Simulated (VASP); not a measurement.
AlPt: band structure with PBE

Crystal: AlPt.

```
CELL_PARAMETERS angstrom
4.87893 0.00000 0.00000
0.00000 4.87893 0.00000
0.00000 0.00000 4.87893
ATOMIC_POSITIONS crystal
Pt 0.84494 0.65506 0.34494
Pt 0.65506 0.34494 0.84494
Pt 0.34494 0.84494 0.65506
Pt 0.15506 0.15506 0.15506
Al 0.15597 0.34403 0.65597
Al 0.34403 0.65597 0.15597
Al 0.65597 0.15597 0.34403
Al 0.84403 0.84403 0.84403
```

The cell is a database's computed one.

```json
{
 "Program": "VASP 6.6.1",
 "Task": "band structure",
 "Functional": "PBE",
 "Potentials or basis": "VASP PAW PBE potentials, release 64 (Pt, Al)",
 "Cutoff": "600 eV",
 "k mesh": "5 × 5 × 5",
 "Occupations": "fermi-dirac, width 0.05 eV",
 "Spin": "no spin polarisation",
 "Further INCAR settings": "ALGO = Fast; EDIFF = 1e-07"
}
```

```yaml
Band_gap_along_the_path: none (metal or under the smearing width)
```

Levels at the corners of the path, in eV from the Fermi level:
| point | band 23 | band 24 | band 25 | band 26 | band 27 | band 28 | band 29 | band 30 |
| --- | --- | --- | --- | --- | --- | --- | --- | --- |
| Γ | -1.77 | -1.77 | -0.26 | -0.26 | -0.26 | 4.15 | 4.15 | 4.16 |
| X | -1.54 | -1.54 | -0.71 | -0.71 | 1.20 | 1.20 | 2.67 | 2.67 |
| X | -1.54 | -1.54 | -0.71 | -0.71 | 1.20 | 1.20 | 2.67 | 2.67 |
| M | -2.22 | -2.22 | 0.33 | 0.33 | 1.26 | 1.26 | 2.76 | 2.77 |
| M | -2.22 | -2.22 | 0.33 | 0.33 | 1.26 | 1.26 | 2.76 | 2.77 |
| Γ | -1.77 | -1.77 | -0.26 | -0.26 | -0.26 | 4.15 | 4.15 | 4.24 |
| Γ | -1.77 | -1.77 | -0.26 | -0.26 | -0.26 | 4.15 | 4.15 | 4.16 |
| R | -2.52 | -2.52 | -0.84 | -0.84 | -0.84 | -0.84 | 6.48 | 6.48 |
| R | -2.52 | -2.52 | -0.84 | -0.84 | -0.84 | -0.84 | 6.48 | 6.48 |
| X | -1.54 | -1.54 | -0.71 | -0.71 | 1.20 | 1.20 | 2.67 | 2.67 |
| M | -2.22 | -2.22 | 0.33 | 0.33 | 1.26 | 1.26 | 2.76 | 2.77 |
| R | -2.52 | -2.52 | -0.84 | -0.84 | -0.84 | -0.84 | 6.48 | 6.48 |

Run time: 3.8 min on 1 thread of Intel(R) Xeon(R) Platinum 8488C (Sapphire Rapids) (shared host), peak memory 0.36 GiB.

Caveat: the log is that of the step along the path at fixed density, whose energy, stress, charges and moments have no meaning; spin-orbit coupling is left out, which moves the levels of the heavy elements.
